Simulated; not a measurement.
Deforming InHg

```
In Hg
1.0
     1.78600    1.03115    4.38933
    -1.78600    1.03115    4.38933
     0.00000   -2.06230    4.38933
In Hg
1 1
Cartesian
  0.0000 0.0000 6.5840
  0.0000 0.0000 0.0000
```

Atoms are numbered in the order listed.

The cell is COD entry 2106113, as deposited and not checked against the literature; nothing was relaxed.

Spin–orbit coupling is left out, though it moves levels of the heavy atoms by tenths of an eV or more.

The calculation used DFT, PBEsol, all-electron LAPW, scalar-relativistic.

The runs use a Γ-centred 11×11×11 k mesh, Fermi–Dirac smearing of 0.05 eV, basis error target 1 meV/atom, no spin polarisation.

The unchanged cell is at 0.53 GPa.

In a metal, stresses and small energies carry noise from the k mesh.

x, y and z are the Cartesian axes of the cell as listed; fractional coordinates follow a strain, and an engineering shear is twice the off-diagonal strain component.

With this change (equal xy, yz and zx engineering shear strains of -2 %), what becomes of the energy and stress?

Energy change under 1 meV/atom; stress change (xx, yy, zz, yz, xz, xy) -0.26, 0.15, 0.07, 0.27, 0.04, -0.05 GPa, compression positive.

With equal xy, yz and zx engineering shear strains of -1 %: energy change under 1 meV/atom; stress change (xx, yy, zz, yz, xz, xy) -0.13, 0.10, 0.02, 0.12, 0.01, -0.04 GPa, compression positive.

With this change (equal xy, yz and zx engineering shear strains of +1 %), what becomes of the energy and stress?

Energy change under 1 meV/atom; stress change (xx, yy, zz, yz, xz, xy) 0.09, -0.13, 0.01, -0.11, 0.00, 0.05 GPa, compression positive.

With equal xy, yz and zx engineering shear strains of +2 %: energy change under 1 meV/atom; stress change (xx, yy, zz, yz, xz, xy) 0.15, -0.24, 0.05, -0.25, -0.07, 0.06 GPa, compression positive.

Timing: 5 timed runs behind this (inputs of 2 atoms) took 62 s to 3.8 min of wall time each (median 3.7 min), on one thread of Arm Neoverse V2. Launch command: `dft run input.yaml --threads 1 --pin off --max-ram 3072MiB --backend cpu --events-out ev --progress --plain --runs-dir out`. The hosts were shared with other jobs. The program was a development build.
